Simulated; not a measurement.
# How much do the gradients of Na2CO3 depend on the method?

Cell: a computed structure from the Materials Project (it need not be an observed phase), atoms as given.

```cif
data_Na2CO3
_symmetry_space_group_name_H-M 'C2/m'
_symmetry_Int_Tables_number 12
_cell_length_a 9.1771
_cell_length_b 5.2854
_cell_length_c 6.2852
_cell_angle_alpha 90.000
_cell_angle_beta 95.692
_cell_angle_gamma 90.000
loop_
_atom_site_label
_atom_site_type_symbol
_atom_site_symmetry_multiplicity
_atom_site_Wyckoff_symbol
_atom_site_fract_x
_atom_site_fract_y
_atom_site_fract_z
Na1 Na 2 a 0.0000 0.0000 0.0000
Na2 Na 2 c 0.0000 0.0000 0.5000
Na3 Na 4 i 0.3262 0.0000 0.2287
C C 4 i 0.3303 0.0000 0.7548
O7 O 8 j 0.3989 0.7866 0.7396
O11 O 4 i 0.1925 0.0000 0.7883
```

One atom of each set is listed; the run and its k-mesh use a cell of 12 atoms with edges of 5.30, 5.30, 6.29 Å.

First run. Method: Kohn–Sham DFT, PBE, plane waves and PAW, scalar-relativistic, 420 eV cutoff, Γ-centred 5×5×4 k-points, Fermi–Dirac smearing 0.02 eV.

```tsv
site	V_zz (10²¹ V/m²)	η
Na1	-0.36	0.49
Na2	-0.46	0.21
Na3	1.62	0.08
C	2.66	0.03
O7	-11.78	1.00
O11	11.78	0.99
```

Second run. The same atoms and settings, except that the functional is r2SCAN and the cutoff is 500 eV.

Problem. Given the first result, estimate the second.

Solution. 

| site | V_zz | η | change of V_zz |
| --- | --- | --- | --- |
| Na1 | -0.36 | 0.49 | 0.00 |
| Na2 | -0.46 | 0.18 | 0.00 |
| Na3 | 1.67 | 0.07 | +0.05 |
| C | 3.14 | 0.02 | +0.48 |
| O7 | -12.21 | 1.00 | -0.43 |
| O11 | 12.21 | 0.99 | +0.43 |

The largest change of V_zz is on C, from 2.66 to 3.14. In per cent, |V_zz| changes by +3 on Na, +18 on C, +4 on O (all sites that start above 0.5).

For the first run: The largest force is 0.3 eV/Å, so the atoms aren't at the calculated equilibrium and relaxing them would move these values.
For the second run: At this cell the principal stresses reach 6 GPa in size with r2SCAN, which can matter for small gradients. The largest force is 0.7 eV/Å, so the atoms aren't at the calculated equilibrium and relaxing them would move these values.

Of two timed runs behind this (inputs of 12 atoms), the shorter needed 18 s of wall time and the longer 30 s, on one thread of Intel Xeon Platinum 8375C (Ice Lake). Launch command: `dft run input.yaml --threads 1 --pin off --max-ram 2560MiB --backend cpu --events-out ev --progress --plain --runs-dir out`. The hosts were shared, and the program was a development build.
